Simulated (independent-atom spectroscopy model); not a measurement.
# Cs₂PbCl₆: calculated X-ray and electron spectroscopy data

Density 4.031 g/cm³ (from a cell in the Crystallography Open Database); formula mass 686 g/mol; mass fractions Cs 38.8 %, Pb 30.2 %, Cl 31.0 %.

**Electron-excited X-ray lines.** Simulated for a thin foil from relativistic binary-encounter-Bethe cross sections with tabulated yields, Coster-Kronig feeding and branching; no absorption or detector response. Only a fixed set of main lines is modelled (Kα, Kβ; from Sc Lℓ, Lη, Lα, Lβ1-4,6,15, Lγ1-3; from Gd Mα and Mβ, which are rough), and Siegbahn partners within 80 eV are merged at their weighted mean. Lines under 0.5 % are left out.

Conditions: 100 keV beam, spectrum up to 40 keV.

Peaks as energy (keV) (assignment, relative intensity): 2.347 (Pb Mα1,2, 28.2), 2.444 (Pb Mβ, 14.6), 2.622 (Cl Kα1,2, 100.0), 2.816 (Cl Kβ1,3, 8.1), 3.795 (Cs Lℓ, 1.2), 4.285 (Cs Lα1,2, 30.8), 4.620 (Cs Lβ1, 13.7), 4.690 (Cs Lβ3,4, 5.4), 4.935 (Cs Lβ2,15, 4.7), 5.281 (Cs Lγ1, 2.1), 5.549 (Cs Lγ2,3, 1.2), 9.184 (Pb Lℓ, 0.77), 10.450 (Pb Lα2, 1.5), 10.551 (Pb Lα1, 13.2), 12.307 (Pb Lβ4, 0.64), 12.614 (Pb Lβ1, 4.9), 12.620 (Pb Lβ2,15, 2.8), 12.794 (Pb Lβ3, 0.69), 14.765 (Pb Lγ1, 1.0), 30.625 (Cs Kα2, 1.5), 30.973 (Cs Kα1, 2.9), 34.964 (Cs Kβ1,3, 0.84).

**Photoelectron survey.** Peak areas are calculated for a homogeneous solid (computed cross sections, dipole angular factors, TPP-2M paths, tabulated binding energies of the elements, no chemical shifts). The TPP-2M gap parameter is set to 0, which shortens the paths if the solid is an insulator. At this photon energy non-dipole terms are ignored and TPP-2M is extrapolated. Listed are full shells bound by more than 14 eV, with kinetic energy above 150 eV and area above 1 % of the strongest (a doublet is listed only if both partners pass the cuts on binding and kinetic energy, and then whole if its stronger partner passes 1 %); Auger lines and the 2s levels of N, O and F are left out, and shallow levels are bands in real solids.

Conditions: photon energy 9251.7 eV, 54.7° between source and analyser.

```
binding energy (eV)  assignment  relative intensity
               18.1    Pb 5d5/2                 1.3
               20.7    Pb 5d3/2                 1.0
               77.5    Cs 4d5/2                 1.6
               79.8    Cs 4d3/2                 1.2
               83.3    Pb 5p3/2                 2.9
              106.4    Pb 5p1/2                 1.8
              136.9    Pb 4f7/2                 1.2
              141.7    Pb 4f5/2                0.98
              147.0       Pb 5s                 1.7
              161.3    Cs 4p3/2                 6.1
              172.4    Cs 4p1/2                 3.6
              200.0    Cl 2p3/2                 1.3
              202.0    Cl 2p1/2                0.66
              232.3       Cs 4s                 4.9
              270.0       Cl 2s                 8.2
              412.2    Pb 4d5/2                10.2
              434.3    Pb 4d3/2                 7.9
              643.5    Pb 4p3/2                14.6
              726.6    Cs 3d5/2                 8.3
              740.5    Cs 3d3/2                 6.1
              761.9    Pb 4p1/2                 8.5
              891.8       Pb 4s                 7.1
             1003.0    Cs 3p3/2                27.8
             1071.0    Cs 3p1/2                16.1
             1211.0       Cs 3s                19.4
             2484.0    Pb 3d5/2                39.6
             2586.0    Pb 3d3/2                30.1
             2822.0       Cl 1s                90.5
             3066.0    Pb 3p3/2                46.5
             3554.0    Pb 3p1/2                24.5
             3851.0       Pb 3s                17.4
             5012.0    Cs 2p3/2               100.0
             5359.0    Cs 2p1/2                55.2
             5714.0       Cs 2s                45.5
```

**X-ray optical constants.** Calculated from Henke scattering factors for independent atoms, n = 1 − δ + iβ; rough below about 100 eV and near edges. The attenuation length counts photoabsorption alone, and no critical angle is given where β exceeds 0.3 δ.

| hν (eV) | δ | β | attenuation length (μm) | critical angle (°) |
| --- | --- | --- | --- | --- |
| 91.84 | 1.134e-02 | 2.421e-02 | 0.0444 | – |
| 676.8 | 8.689e-04 | 3.702e-04 | 0.394 | – |
| 868 | 6.547e-04 | 3.381e-04 | 0.336 | – |
| 929.7 | 5.859e-04 | 2.760e-04 | 0.385 | – |
| 1740 | 2.005e-04 | 4.493e-05 | 1.26 | 1.15 |
| 2293.2 | 1.120e-04 | 1.776e-05 | 2.42 | 0.858 |
| 6403.8 | 1.702e-05 | 2.535e-06 | 6.08 | 0.334 |
| 16400 | 2.630e-06 | 1.552e-07 | 38.8 | 0.131 |

The total electron density is 1.04 per Å³.

**Electron mean free paths.** Calculated: TPP-2M for λ, Dirac partial waves of free atoms for elastic scattering, and the effective attenuation length L = λ(1 − 0.738 ω), ω being the single-scattering albedo. The TPP-2M gap parameter is set to 0, which shortens the paths if the solid is an insulator. Both formulas are extrapolated above 2 keV.

TPP-2M valence count per formula unit: 48; free-electron plasmon energy 15.3 eV.

```
energy (eV)  inelastic λ (nm)  elastic (nm)  transport (nm)  albedo  attenuation length (nm)
        107             0.549         0.504            1.29   0.299                    0.428
        225             0.808         0.695            2.30   0.260                    0.653
        500              1.38          1.04            4.56   0.232                     1.14
        700              1.76          1.25            6.38   0.216                     1.48
       1200              2.66          1.69            11.7   0.185                     2.29
       2000              3.98          2.27            22.0   0.153                     3.53
       8000              12.6          5.59             156   0.075                     11.9
      10000              15.2          6.50             217   0.066                     14.5
```
